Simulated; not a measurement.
The calculation used an electronic-structure code, DFT PBE, scalar-relativistic, plane waves, PAW. All cells share a 420 eV cutoff and Γ-centred k meshes spaced at most about 0.3 Å⁻¹ (about 0.25 or finer for metals, 2π included). No spin polarisation.

Each guess is relaxed in cell and atoms at zero pressure, on a coarse mesh first where it starts far from rest and then on a converged one. The steps can't lower the symmetry of the start, but it can rise. Energies are static (0 K, no zero-point motion).

This guess for SnCl₂ isn't its lowest structure:

```cif
data_structure
_symmetry_space_group_name_H-M 'P-6m2'
_symmetry_Int_Tables_number 187
_cell_length_a 5.4104
_cell_length_b 5.4104
_cell_length_c 7.9762
_cell_angle_alpha 90.000
_cell_angle_beta 90.000
_cell_angle_gamma 120.000
_cell_volume 202.21
loop_
_atom_site_label
_atom_site_type_symbol
_atom_site_symmetry_multiplicity
_atom_site_Wyckoff_symbol
_atom_site_fract_x
_atom_site_fract_y
_atom_site_fract_z
_atom_site_occupancy
Sn1 Sn 1 b 0.00000 0.00000 0.50000 1
Sn2 Sn 1 a 0.00000 0.00000 0.00000 1
Cl1 Cl 3 j 0.77829 0.22171 0.00000 1
Cl2 Cl 1 c 0.33333 0.66667 0.00000 1
```

Question: Where does the relaxation end?

Answer: P-6m2 at 33.7 Å³/atom → P-6m2 at 49.4 Å³/atom. Conventional cell: a = 7.617 Å, c = 5.897 Å. Sn on its first site has 2 Sn at 2.95 Å and 6 Cl at 3.80 Å; Sn on its second site has 3 Cl at 2.39 Å, 2 Sn at 2.95 Å and 3 Cl at 4.40 Å; Cl on a site of symmetry mm2 has 1 Sn at 2.39 Å, 2 Cl at 3.47 Å, 2 Sn at 3.80 Å and 2 Cl at 3.81 Å; around Cl on a site of symmetry -6m2 lie 6 Cl at 3.81 Å and 3 Sn at 4.40 Å (long against the sum of covalent radii).

```
Sn Cl
1.0
     7.61717    0.00000    0.00000
    -3.80858    6.59666    0.00000
     0.00000    0.00000    5.89661
Sn Cl
2 4
Direct
  0.00000 0.00000 0.50000
  0.00000 0.00000 0.00000
  0.81856 0.18144 0.00000
  0.81856 0.63711 0.00000
  0.36289 0.18144 0.00000
  0.33333 0.66667 0.00000
```

Question: Compare it with the lowest SnCl₂ structure at this level.

Answer: It lies 0.91 eV/atom above the lowest of the 11 forms computed, a structure that the Crystallography Open Database (COD) lists. Space group Pnma (No. 62), orthorhombic, a = 8.137 Å, b = 4.304 Å, c = 10.508 Å. Sn is surrounded by 3 Cl at 2.62–2.77 Å, 2 Cl at 3.04 Å and 1 Cl at 3.43 Å; Cl on its first site is surrounded by 1 Sn at 2.62 Å and 2 Sn at 3.04 Å; Cl on its second site has 2 Sn at 2.77 Å and 1 Sn at 3.43 Å. That form has 30.7 Å³/atom and a gap of 3.13 eV on its mesh; the guess's end has none. Counting Cl atoms around Sn (those within 1.25 times the shortest such distance or 1.15 times the sum of covalent radii, 1.27 where that leaves under three; a plus sign parts nearer from farther groups; the shortest distance is added where it exceeds 1.18 times the sum of covalent radii; a slash parts the counts of unlike sites), the guess's end has Sn 3/6 from 3.8 Å and the lowest form has Sn 3+2.

Weakly bound directions are ill-defined at this level, which has no dispersion term (Pnma, P-6m2), and this can change margins and order among such cells. Kohn–Sham gaps at this level usually fall short of measured ones. Some candidate types were left out of the draw beforehand, so a known form may be missing.
